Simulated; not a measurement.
**B2Ru: properties at the relaxed cell**

The task here is to estimate one member of a computed series from the others.

Method: DFT PBEsol, scalar-relativistic, plane waves, PAW.

1 further run of the same task is left out (set aside as unsound or not needed). Runs told in other sessions of the task aren't counted.

## The structure to begin with

Symmetry: Pmmn, No. 59, orthorhombic system. Conventional cell: a = 2.852 Å, b = 4.623 Å, c = 4.023 Å, α = 90.00°, β = 90.00°, γ = 90.00°. Around B (site symmetry m) lie 3 B at 1.82 to 1.87 Å and 4 Ru at 2.16 to 2.26 Å. Ru (site symmetry mm2) is surrounded by 8 B at 2.16 to 2.26 Å.

Coordinates:

```
B Ru
1.0
     2.85227    0.00000    0.00000
     0.00000    4.62303    0.00000
     0.00000    0.00000    4.02304
B Ru
4 2
Direct
  0.00000 0.80369 0.36260
  0.00000 0.19631 0.36260
  0.50000 0.30369 0.63740
  0.50000 0.69631 0.63740
  0.00000 0.00000 0.84875
  0.50000 0.50000 0.15125
```

It is the result of an earlier relaxation at this level (volume 8.84 Å³/atom; gap on the mesh: none (metal)).

The first run:

input.yaml

```yaml
crystal:
  lattice:
    - [2.823460424, 0.0, 0.0]
    - [0.0, 4.5763254512, 0.0]
    - [0.0, 0.0, 3.9824050583]
  atoms:
    - { symbol: B, position: [0.0, 0.8036906126, 0.362599458] }
    - { symbol: B, position: [0.0, 0.1963093874, 0.362599458] }
    - { symbol: B, position: [0.5, 0.3036906126, 0.637400542] }
    - { symbol: B, position: [0.5, 0.6963093874, 0.637400542] }
    - { symbol: Ru, position: [0.0, 0.0, 0.8487536218] }
    - { symbol: Ru, position: [0.5, 0.5, 0.1512463782] }
basis:
  ecutwfc: 420
kpoints:
  mp_grid: { grid: [12, 8, 10] }
hamiltonian:
  xc: pbesol
scf:
  occupations: { method: gaussian, width: 0.1 }
output:
  forces: true
  stress: true
  eigenvalues: true
relax:
  adjacent_minimum: "off"
  f_tol: 0.01
  max_steps: 30
  cell: { stress_tol: 0.1, fix: [volume] }
```

Launch:

```bash
> dft run input.yaml --threads 1 --pin off --max-ram 2560MiB --backend cpu --events-out ev --progress --plain --runs-dir out
```

Among the steps run: The cell scaled to 0.97 of its volume; Point at V/V0 = 1.03; Point at V/V0 = 0.94; The cell scaled to 1.06 of its volume; The cell scaled to 0.91 of its volume; The cell scaled to 1.10 of its volume; Point at V/V0 = 0.88.

One table of the session follows, with a row left open; its other results are not shown here.

It belongs to the step «Fit of the equation of state». 

```
volume (Å³/atom)  energy above the lowest point (meV/atom)  pressure (GPa)
           7.780                                     148.3           49.98
           8.046                                      78.8           34.41
           8.311                                      33.1           21.11
           8.576                                       7.9            9.73
           8.841                                       0.0           -0.01
           9.107                                         ?               ?
           9.372                                      26.9          -15.46
           9.726                                      70.0          -23.34
```

**Question.** Estimate the row for volume (Å³/atom) = 9.107.

Worked estimate for «energy above the lowest point (meV/atom)». A straight line through the neighbours (8.841, 0.0) and (9.372, 26.9) gives 0.0 + (26.9 − 0.0) × (9.107 − 8.841) / (9.372 − 8.841) = 13.5; a parabola fitted to 4 rows on both sides gives 7.3.

**Answer.** energy above the lowest point (meV/atom): 7.1; pressure (GPa): -8.35. In «energy above the lowest point (meV/atom)» the line misses by +6.4 and the parabola by +0.2.

Timing: one of the runs behind this, the PBEsol cell relaxation (6 atoms in its input), took 2.4 min of wall time on one thread of Intel Xeon Platinum 8259CL (Skylake/Cascade Lake), with a peak memory of 0.59 GiB. The host was shared, so the time is rough. The program was a development build.
